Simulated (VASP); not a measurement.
The system is ScF3.

```
Sc F
1.0
     4.01245    0.00000    0.00000
     0.00000    4.01245    0.00000
     0.00000    0.00000    4.01245
Sc F
1 3
Direct
  0.00000 0.00000 0.00000
  0.00000 0.00000 0.50000
  0.00000 0.50000 0.00000
  0.50000 0.00000 0.00000
```

- Program: VASP 6.6.1
- Task: relaxation of cell and atoms
- Functional: RPBE
- Potentials or basis: VASP PAW PBE potentials, release 64 (Sc_sv, F)
- Cutoff: 600 eV
- k mesh: 7 × 7 × 7
- Occupations: fermi-dirac, width 0.05 eV
- Spin: no spin polarisation

At the start: pressure 7.1 GPa; volume 16.15 Å³/atom.

Where does the relaxation end?

Over 3 steps the energy falls by 25.4 meV/atom and the volume is 17.38 Å³/atom (+7.6 %); space group Pm-3m (No. 221, to 0.05 Å).

Step by step:
| step | energy change (eV) | largest force (eV/Å) | pressure (GPa) | volume (Å³) |
| --- | --- | --- | --- | --- |
| 1 | 0.0000 | 0.0000 | 7.06 | 64.60 |
| 2 | -0.0885 | 0.0000 | -2.11 | 71.48 |
| 3 | -0.1016 | 0.0000 | 0.01 | 69.52 |

Final structure:
```
CELL_PARAMETERS angstrom
4.11189 0.00000 0.00000
0.00000 4.11189 0.00000
0.00000 0.00000 4.11189
ATOMIC_POSITIONS crystal
Sc 0.00000 0.00000 0.00000
F 0.00000 0.00000 0.50000
F 0.00000 0.50000 0.00000
F 0.50000 0.00000 0.00000
```

Caveat: the PAW data sets were made with another functional, which shifts forces and pressure a little.

Timing: the RPBE cell relaxation behind this (4 atoms in its input) took 50 s of wall time on one MPI rank of Intel Xeon Platinum 8488C (Sapphire Rapids). The command was `mpirun -np 1 vasp_std > vasp.out`. The host was shared with other jobs, which can slow a run.
